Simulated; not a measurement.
CuO: band structure with PBEsol

Crystal: CuO.

```
CELL_PARAMETERS angstrom
4.16094 0.00000 0.00000
0.00000 4.16094 0.00000
0.00000 0.00000 3.88764
ATOMIC_POSITIONS crystal
Cu 0.50000 0.00000 0.50000
Cu 0.00000 0.50000 0.50000
Cu 0.00000 0.00000 0.00000
O 0.00000 0.00000 0.50000
O 0.50000 0.00000 0.00000
O 0.00000 0.50000 0.00000
```

Measurements of this composition are mostly on another form, of space group No. 15.

```
Program                             : unnamed code
Task                                : band structure
Functional                          : PBEsol
Potentials or basis                 : built-in PAW
Cutoff                              : 420 eV (not typed: the program's choice for these potentials)
k mesh                              : 7 × 7 × 7
Occupations                         : fermi-dirac, width 0.05 eV
Spin                                : no spin polarisation
Path                                : [["G", "X", "M", "G", "Z", "R", "A", "Z"], ["X", "R"], ["M", "A"]]
Points for each segment of the path : 14
```

* Pressure: -5.5 GPa
* Band gap on the k mesh: none (metal or under the smearing width)

Stress tensor (GPa, compression positive):
```
-4.18  0.00  0.00
 0.00 -4.18  0.00
 0.00  0.00 -8.16
```

Levels at the corners of the path, in eV from the Fermi level:
```
point  band 35  band 36  band 37  band 38  band 39  band 40  band 41  band 42
    Γ    -1.51    -1.48    -1.48    -1.48    -1.39     1.22     5.94     7.43
    X    -1.55    -1.51    -0.99    -0.74    -0.66     3.74     3.90     8.37
    M    -1.39    -0.77    -0.48    -0.48     0.95     3.52     6.18     6.18
    Γ    -1.51    -1.48    -1.48    -1.48    -1.39     1.22     5.94     7.43
    Z    -1.14    -0.77    -0.18    -0.18     0.00     5.04     6.63     7.57
    R    -0.85    -0.45    -0.08     1.17     1.23     4.58     6.41     7.45
    A     0.17     1.21     1.21     1.28     1.28     1.80     6.80     8.14
    Z    -1.14    -0.77    -0.18    -0.18     0.00     5.04     6.63     7.57
    X    -1.55    -1.51    -0.99    -0.74    -0.66     3.74     3.90     8.37
    R    -0.85    -0.45    -0.08     1.17     1.23     4.58     6.41     7.45
    M    -1.39    -0.77    -0.48    -0.48     0.95     3.52     6.18     6.18
    A     0.17     1.21     1.21     1.28     1.28     1.80     6.80     8.14
```

It took 14 s on 2 threads of Arm Neoverse V2, with other jobs on the host, peak memory 0.46 GiB.

Caveat: the pressure holds a Pulay correction of +0.7 GPa for the finite cutoff; an odd number of electrons without spin polarisation forces a metal; a magnetic or distorted state may lie lower; the run has no spin polarisation; semilocal functionals often make such compounds metallic where correlation or magnetic order opens a gap, which also shifts bond lengths; the PAW data sets come from PBE, with cores solved anew for the run's functional, which leaves a small shift of forces and pressure. With open d or f shells a metallic result of PBEsol can be an artefact of self-interaction; +U or a hybrid may open a gap.
